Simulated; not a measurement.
Runs of the program on LuSb. It takes space group Fm-3m (No. 225, cubic). The conventional cell has a = 6.079 Å, b = 6.079 Å, c = 6.079 Å, α = 90.00°, β = 90.00°, γ = 90.00°. Lu (site symmetry m-3m) is surrounded by 6 Sb at 3.04 Å. Sb (site symmetry m-3m) has 6 Lu at 3.04 Å as nearest neighbours. The cell is a database's computed one.

```csv
task,level,potentials or basis,spin,cell,k mesh,cutoff (eV),pressure (GPa),relaxed volume (Å³/atom)
relaxation of cell and atoms,LDA,"all-electron LAPW, scalar-relativistic",off,relaxed,8 × 8 × 8,-,0.0,26.09
relaxation of cell and atoms,RPBE+D4,"all-electron LAPW, scalar-relativistic",off,relaxed,8 × 8 × 8,-,0.0,27.42
band structure,LDA,"all-electron LAPW, relativistic spinors","SOC, no magnetisation",as given,6 × 6 × 6,221,-5.0,-
band structure,PBEsol,"all-electron LAPW, scalar-relativistic",off,as given,8 × 8 × 8,221,(a),-
```

Alike in all rows: smearing fermi-dirac 0.05 eV; basis error allowed 0.001 eV/atom.

Q: Fill in the values left out.

A: (a) -2.5.

Caveats: the k mesh is thin for a metal, which can move the energy by tens of meV per atom (some runs).

Runs at the PBE level aren't shown here.

Wall-clock times with 2 atoms in the input: PBEsol band structure, 19 s; RPBE+D4 cell relaxation, 30 s; LDA cell relaxation, 67 s; LDA band structure with spin-orbit coupling, 3 min. They ran on one thread of Arm Neoverse N1 or Arm Neoverse V1. This isn't a like-for-like benchmark. The hosts were shared, so the times are rough. The program was a development build.
